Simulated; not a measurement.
Input and command of a calculation (plane waves; scalar-relativistic PAW potentials unless the input names others):

```yaml
crystal:
  lattice:
    - [3.4863778627, 0.0, 0.0]
    - [-1.7431889314, 3.0192917963, 0.0]
    - [0.0, 0.0, 4.17804122]
  atoms:
    - { symbol: Mg, position: [0.6786635921, 0.3421156923, 0.75] }
    - { symbol: Mg, position: [0.3453302587, 0.6754490256, 0.25] }
    - { symbol: O, position: [0.6666666667, 0.3333333333, 0.25] }
    - { symbol: O, position: [0.3333333333, 0.6666666667, 0.75] }
basis:
  ecutwfc: 420
kpoints:
  mp_grid: { grid: [6, 6, 6] }
hamiltonian:
  xc: lda
scf:
  occupations: { method: gaussian, width: 0.05 }
  max_iter: 100
output:
  forces: true
  eigenvalues: true
  stress: true
total_charge: -4
```

```bash
dft run input.yaml --threads 1 --pin off --max-ram 2560MiB --backend cpu --events-out ev --progress --plain --runs-dir out
```

Abridged log:
```
Basis set: ecut = 420 eV, 823 PW (Γ)
Bands: 22, of which v1, the nominal top of the filled ones, is band 18 counted from 1 (17 counted from 0)
Symmetry: 2 space group operations
k-points: 80 of 216 (time reversal used)
SCF iter   1: F=—  HF=-4900.407417 eV  |F-HF|=—  |Δ(HF+E_count)|=         —  Δρ=4.43e-1  dr2=6.83e1  ethr=1.77e-3  ⟨swp⟩=6.0  Hψ=8261  notcnv=0
SCF iter   2: F=—  HF=-4878.753982 eV  |F-HF|=—  |Δ(HF+E_count)|=    2.17e1  Δρ=2.57e-1  dr2=1.59e1  ethr=1.77e-3  ⟨swp⟩=5.4  Hψ=7057  notcnv=0  defer=3
SCF iter   3: F=—  HF=-4869.982832 eV  |F-HF|=—  |Δ(HF+E_count)|=    8.77e0  Δρ=3.15e-2  dr2=7.02e-1  ethr=1.77e-3  ⟨swp⟩=4.2  Hψ=5960  notcnv=0
SCF iter   4: F=—  HF=-4869.752425 eV  |F-HF|=—  |Δ(HF+E_count)|=   2.30e-1  Δρ=1.58e-2  dr2=6.98e-2  ethr=1.77e-3  ⟨swp⟩=2.0  Hψ=4164  notcnv=0
SCF iter   5: F=—  HF=-4869.726932 eV  |F-HF|=—  |Δ(HF+E_count)|=   2.55e-2  Δρ=2.48e-3  dr2=2.05e-3  ethr=1.94e-4  ⟨swp⟩=3.3  Hψ=3078  notcnv=0  defer=1
SCF iter   6: F=—  HF=-4869.726557 eV  |F-HF|=—  |Δ(HF+E_count)|=   3.75e-4  Δρ=1.12e-3  dr2=3.13e-4  ethr=5.70e-6  ⟨swp⟩=2.0  Hψ=3260  notcnv=0
SCF iter   7: F=—  HF=-4869.726409 eV  |F-HF|=—  |Δ(HF+E_count)|=   1.48e-4  Δρ=1.56e-4  dr2=7.65e-6  ethr=8.69e-7  ⟨swp⟩=2.0  Hψ=3200  notcnv=0
SCF iter   8: F=—  HF=-4869.726408 eV  |F-HF|=—  |Δ(HF+E_count)|=   1.20e-6  Δρ=1.23e-4  dr2=4.96e-6  ethr=2.12e-8  ⟨swp⟩=2.0  Hψ=2611  notcnv=0
SCF iter   9: F=-4869.726407 eV  HF=-4869.726407 eV  |F-HF|=1.05e-8  |Δ(HF+E_count)|=   1.27e-6  Δρ=1.10e-5  dr2=2.61e-8  ethr=2.78e-10  ⟨swp⟩=4.9  Hψ=8726  notcnv=0
SCF 1 converged in 9 iterations: F = -4869.726407 eV  dr2 = 2.61e-8
SCF converged after 9 iterations
Free energy (F): -4869.726407 eV
Harris-Foulkes:  -4869.726407 eV  (|F-HF|=1.05e-8)
Internal energy: -4869.726158 eV  (E = F + TS)
E sigma→0 (E₀):  -4869.726282 eV
Entropy (-TS):   -0.000249 eV (-0.062 meV/atom)
Fermi energy:    14.077074 eV
--- Forces (eV/Å), atoms counted from 1 ---
  atom   1  Mg    -0.09311153    -0.07292170     0.00000000
  atom   2  Mg    -0.05271102    -0.07289714     0.00000000
  atom   3  O      0.05217396     0.07288801     0.00000000
  atom   4  O      0.09365454     0.07293765     0.00000000
--- Stress (GPa, compression-positive) ---
       -5.172018       0.138667       0.000000
        0.138667      -5.172458       0.000000
        0.000000       0.000000      -6.080277
  P = ⅓ Tr σ = -5.4749 GPa (-54.749 kbar)
```

Question: What should be changed?

Answer: The fault is a net charge on a solid that should be neutral, 4 electrons a cell too many, offset by a uniform background, so that energy and pressure hang on that convention (total_charge: not typed → -4, the first being the value of the sound run). Setting it back cures it. The run converged all the same, with a total energy on another zero, pressure -5.47 GPa (with the neutralising background of the charged cell), largest force 0.119 eV/Å, no gap on the mesh, so convergence alone doesn't show that an input is right. A reference run from the same start on usual settings converged with pressure -3.90 GPa, largest force 0.330 eV/Å, gap on the mesh 3.34 eV.

Time: 12 s on 1 thread of AMD EPYC (Zen 3), with other jobs on the host, peak memory 0.36 GiB.